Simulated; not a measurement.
## Calculated gradients around a point defect for ZnS with Cd replacing Zn

Defect: Cd replacing Zn, neutral cell, 32 atoms; a supercell of ZnS (space group P6_3mc) built from an entry of the Crystallography Open Database (COD), with all atoms left at the host's positions.

Space group P3m1 (No. 156); a = 7.6454, c = 12.5200 Å, γ = 120.00°.

```csv
site,Wyckoff,site symmetry,x,y,z
Cd,1a,3m.,0.0000,0.0000,0.0000
Zn2,3d,.m.,0.0000,0.5000,0.0000
Zn5,1a,3m.,0.0000,0.0000,0.5000
Zn6,3d,.m.,0.0000,0.5000,0.5000
Zn9,3d,.m.,0.1667,0.3333,0.2500
Zn11,1c,3m.,0.6667,0.3333,0.2500
Zn13,3d,.m.,0.3333,0.1667,0.7500
Zn14,1b,3m.,0.3333,0.6667,0.7500
S17,1a,3m.,0.0000,0.0000,0.1875
S18,3d,.m.,0.0000,0.5000,0.1875
S21,1a,3m.,0.0000,0.0000,0.6875
S22,3d,.m.,0.0000,0.5000,0.6875
S25,3d,.m.,0.1667,0.3333,0.4375
S27,1c,3m.,0.6667,0.3333,0.4375
S29,3d,.m.,0.3333,0.1667,0.9375
S30,1b,3m.,0.3333,0.6667,0.9375
```

One atom of each set is listed.

Level of theory: DFT, PBE, plane waves and PAW, scalar-relativistic, 420 eV cutoff, Γ-centred 3×3×2 k-points, Fermi–Dirac smearing 0.01 eV.

Conventions: |V_zz| ≥ |V_yy| ≥ |V_xx|, η = (V_xx − V_yy)/V_zz, C_Q = eQV_zz/h.

Moments used: Q(33S) = -69.40 mb; Q(67Zn) = 122.0 mb. A dash for C_Q marks nuclei without such a moment.

The last gradient column comes from a run on the pure host: its own cell of 8 atoms at the same lattice, PBE, 10×10×3 k-points, atoms as given. Small differences can come from the two k-meshes.

Task: What gradients do the nuclei at and around the defect feel?

Result: The run is not spin-polarised.

| site | atoms alike | distance (Å) | to the next image (Å) | V_zz (10²¹ V/m²) | η | C_Q (MHz) | V_zz (η) in the pure host |
| --- | --- | --- | --- | --- | --- | --- | --- |
| Cd | 1 | 0.00 | 7.65 | 0.52 | 0.00 | – | Zn 0.18 (0.00) |
| S29 | 3 | 2.34 | 5.89 | -1.40 | 0.24 | 2.35 | 0.18 (0.00) |
| S17 | 1 | 2.35 | 8.00 | -1.15 | 0.00 | 1.93 | 0.098 (0.00) |
| Zn2 | 3 | 3.82 | 3.82 | 0.26 | 0.16 | 0.775 | 0.18 (0.00) |
| Zn9 | 3 | 3.83 | 6.63 | 0.067 | 0.65 | 0.197 | 0.007 (0.00) |
| Zn13 | 3 | 3.83 | 6.63 | -0.033 | 0.70 | -0.097 | 0.007 (0.00) |
| S21 | 1 | 3.91 | 8.59 | 0.20 | 0.00 | -0.339 | 0.098 (0.00) |
| S30 | 1 | 4.48 | 4.48 | 0.15 | 0.00 | -0.256 | 0.18 (0.00) |
| S18 | 3 | 4.49 | 4.49 | 0.11 | 0.93 | -0.188 | 0.098 (0.00) |
| Zn14 | 1 | 5.41 | 5.41 | 0.061 | 0.00 | 0.179 | 0.007 (0.00) |
| Zn11 | 1 | 5.41 | 5.41 | -0.021 | 0.00 | -0.063 | 0.007 (0.00) |
| S22 | 3 | 5.47 | 5.47 | 0.14 | 0.20 | -0.242 | 0.098 (0.00) |
| S27 | 1 | 7.03 | 7.03 | 0.26 | 0.00 | -0.432 | 0.18 (0.00) |
| Zn6 | 3 | 7.33 | 7.33 | 0.18 | 0.07 | 0.534 | 0.18 (0.00) |

The nearest sites are listed, then the nearest (where missing) and the farthest of each element: 14 of 16 sites, with |V_zz| up to 0.25 on the others.

Against the pure host, among the host's own atoms, the gradient tensor moves most on S29 at 2.34 Å, by 1.33 along its most changed direction (V_zz from 0.18 to -1.40, now along another axis); on Zn6, the farthest listed (7.33 Å), it moves by 0.01. On S29 the largest value lies along another axis than in the host, so the two V_zz can't be compared directly. On S17 the defect's part outweighs the host's, and V_zz turns sign along the same axis.

The impurity has 4 S at 2.34–2.35 Å.

The defect repeats with the cell of 32 atoms, so it feels its images. Zn2, S30, S18, Zn14, Zn11, S22 and S27 and others lie about as near to a second image as to the first, so V_zz and η there (zeros too) aren't those beside a lone defect. Without spin–orbit coupling (the program notes it for Cd) the gradients can shift by some per cent, and by up to a factor of two, as the program warns. The neighbours have not yet relaxed around the defect (largest force 1.9 eV/Å), and relaxing can change the values around it severalfold. Where η is near 1 the sign of V_zz means little.

Hardware: 1 thread of Intel Xeon Platinum 8375C CPU @ 2.90GHz (Ice Lake) (x86_64; 48 cores open to the job, memory cap 3.0 GiB, no GPU), a shared host with a load of 0.6 a core. Wall time 87 s, CPU time 86 s, peak memory 1.3 GiB.
